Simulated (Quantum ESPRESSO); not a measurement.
# BaFeO3 under changes of volume

One of the cells (12.993 Å³/atom); the others are scaled copies at fixed shape and fractional positions:

```
Ba Fe O
1.0
     4.02000    0.00000    0.00000
     0.00000    4.02000    0.00000
     0.00000    0.00000    4.02000
Ba Fe O
1 1 3
Direct
  0.00000 0.00000 0.00000
  0.50000 0.50000 0.50000
  0.50000 0.00000 0.50000
  0.00000 0.50000 0.50000
  0.50000 0.50000 0.00000
```

```yaml
Program: Quantum ESPRESSO 7.5
Functional: LDA
Potentials_or_basis: GBRV 1.5 LDA
Cutoff: 762 eV
Density_cutoff: 6095 eV
k_mesh: 7 × 7 × 7
Occupations: fermi-dirac, width 0.05 eV
Spin: collinear spin, ferromagnetic start
Starting_moments: "[0.0, 3.0, 0.0, 0.0, 0.0] μB"
```

```csv
volume (Å³/atom),energy over the lowest point (meV/atom),pressure (GPa),moment (μB per cell)
12.213,0.00,-8.9,3.79
12.473,16.09,-11.6,3.81
12.733,36.56,-14.1,3.83
12.993,60.75,-16.2,3.85
13.253,88.27,-18.1,3.86
13.513,?,?,?
13.773,151.71,-21.2,3.89
```

**Question.** What does the run at 13.513 Å³/atom give?

**Answer.** Energy over the lowest point 118.70 meV/atom; pressure -19.7 GPa; moment 3.88 μB per cell.

Worked out: A Birch-Murnaghan fit of order 3 (a polynomial in V^(-2/3)) to the other rows has no minimum within the range. It gives 118.72 meV/atom at 13.513 Å³/atom, against the run's 118.70, and -dE/dV = -19.6 GPa, against -19.7. A straight line through the other rows of the moment, of slope 0.0637 μB per Å³/atom, gives 3.88 μB, against the run's 3.88.

Energies are extrapolated to zero smearing.

Caveats: a cell with one magnetic atom can't hold antiferromagnetic order, which such compounds often take.

Timing: 7 timed runs behind this (LDA single point; inputs of 5 atoms) took 61 to 75 s of wall time each (median 68 s), on 2 MPI ranks of Intel Xeon Platinum 8375C (Ice Lake). Launch command: `OMP_NUM_THREADS=1 mpirun -n 2 pw.x -nk 2 -in pw.in > pw.out`. The hosts were shared, so the times are rough.
